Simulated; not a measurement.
## A vibration from a frozen displacement in CsBr

Method: DFT r2SCAN, scalar-relativistic, plane waves, PAW. Cutoff 500 eV, Γ-centred 6×6×6 k-points, Gaussian smearing of 0.05 eV. Spin–orbit coupling is left out, which matters for the heavy elements here. No spin polarisation. Energies are free energies at this smearing, counted from the undisturbed cell; pressure is positive in compression.

The undisturbed cell (as given, not relaxed at this level; it stands at 0.4 GPa):

```
Cs Br
1.0
     4.28600    0.00000    0.00000
     0.00000    4.28600    0.00000
     0.00000    0.00000    4.28600
Cs Br
1 1
Direct
  0.00000 0.00000 0.00000
  0.50000 0.50000 0.50000
```

Every Cs atom is moved by x along the Cartesian unit vector (0.000, 1.000, 0.000); the cell and all other atoms stay fixed. The cell's volume is 78.73 Å³; the moved atoms weigh 132.905 u together and the others 79.904 u. Some rows repeat others by symmetry and weren't run.

```csv
x (Å),ΔE (meV/cell),total force on the moved atoms along the move (eV/Å),pressure (GPa)
-0.5000,130.13,0.5310,1.6575
-0.4375,99.15,0.4608,1.3746
-0.3750,72.51,0.3916,1.1274
-0.3125,50.14,0.3238,0.9168
-0.2500,31.97,0.2574,0.7436
-0.1875,17.93,0.1921,0.6083
-0.1250,7.95,0.1277,0.5113
-0.0625,1.98,0.0638,0.4531
0.0000,0.00,0.0000,0.4336
0.0625,1.98,-0.0638,0.4531
0.1250,7.95,-0.1277,0.5113
0.1875,17.93,-0.1921,0.6083
0.2500,31.97,-0.2574,0.7436
0.3125,50.14,-0.3238,0.9168
0.3750,72.51,-0.3916,1.1274
0.4375,99.15,-0.4608,1.3746
0.5000,130.13,-0.5310,1.6575
```

Problem. What frequency belongs to this motion?

Solution. The force constant is k = −dF/dx = 1.021 eV/Å², from the parabola through x = -0.0625, 0 and 0.0625. In every cell the moved atoms swing against the rest, so the mass is μ = m₁m₂/(m₁ + m₂) = 49.902 u, and ν̃ = 521.5 cm⁻¹ × √(|k|/μ) = 75 cm⁻¹. To first order in x, and within 1 %, the force on every atom lies along the move and, within each of the two groups, in proportion to the atom's mass, so this is itself a mode at the zone centre of this cell, taken without macroscopic field (the transverse frequency in a polar insulator).

Problem. How far does the harmonic law reach?

Solution. At x = -0.500 Å, kx²/2 = 127.60 meV against the computed 130.13 meV (+2.0 %): the well is still close to harmonic there.

Problem. The pressure changes with x². What does that say about the frequency under compression?

Solution. With E = k(V)x²/2, k ∝ V^(−2γ) and x scaling with the cell as V^(1/3), P − P0 = −∂E/∂V = (2γ − 2/3) ΔE/V. At x = 0.1250 Å, V(P − P0) = 78.73 × 0.07777 / 160.2 eV = 38.22 meV and ΔE = 7.95 meV, so γ = 1/3 + V(P − P0)/(2ΔE) = 2.74. This is the Grüneisen parameter of the motion under uniform scaling of the cell: shrinking the cell evenly by 1 % in volume raises the frequency by about 2.74 %.

Cost: 9 of the runs behind this (r2SCAN single point; inputs of 2 atoms) needed 5 to 11 s of wall time each (median 6 s), on one thread of Arm Neoverse N1 or virtual AMD Turin (Zen 5). Launch command of the longest: `dft run input.yaml --threads 1 --pin off --max-ram 2560MiB --backend cpu --events-out ev --progress --plain --runs-dir out`. The hosts were shared, and the program was a development build.
